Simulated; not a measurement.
Crystal: PbS (Galena).

```
Pb S
1.0
     0.00000    2.96575    2.96575
     2.96575    0.00000    2.96575
     2.96575    2.96575    0.00000
Pb S
1 1
Direct
  0.00000 0.00000 0.00000
  0.50000 0.50000 0.50000
```

Program: an electronic-structure code. Alike in all runs: cell as given. Hardware: 1 thread of AMD EPYC 7R43 64-Core Processor (Zen 3), on a shared host.

Problem. Order these runs on this cell by their wall time, lowest first.
A. task single point; level PBE; potentials or basis all-electron LAPW, scalar-relativistic; spin off; k mesh 3 × 3 × 3; cutoff (eV) 156; smearing fermi-dirac 0.02 eV; basis error allowed 0.003 eV/atom; mesh quality coarse
B. task band structure; level PBEsol; potentials or basis all-electron LAPW, relativistic spinors; spin SOC, no magnetisation; k mesh 6 × 6 × 6; cutoff (eV) 178; smearing fermi-dirac 0.05 eV; basis error allowed 0.001 eV/atom; mesh quality not flagged
C. task single point; level PBE; potentials or basis all-electron LAPW, scalar-relativistic; spin off; k mesh 8 × 8 × 8; cutoff (eV) 178; smearing gaussian 0.013 eV; basis error allowed 0.001 eV/atom; mesh quality not flagged
D. task band structure; level r2SCAN; potentials or basis all-electron LAPW, scalar-relativistic; spin off; k mesh 8 × 8 × 8; cutoff (eV) 178; smearing fermi-dirac 0.05 eV; basis error allowed 0.001 eV/atom; mesh quality not flagged

Solution. A (1.4 s), C (5.4 s), D (11 s), B (43 s).

Caveats: some runs use coarse meshes.
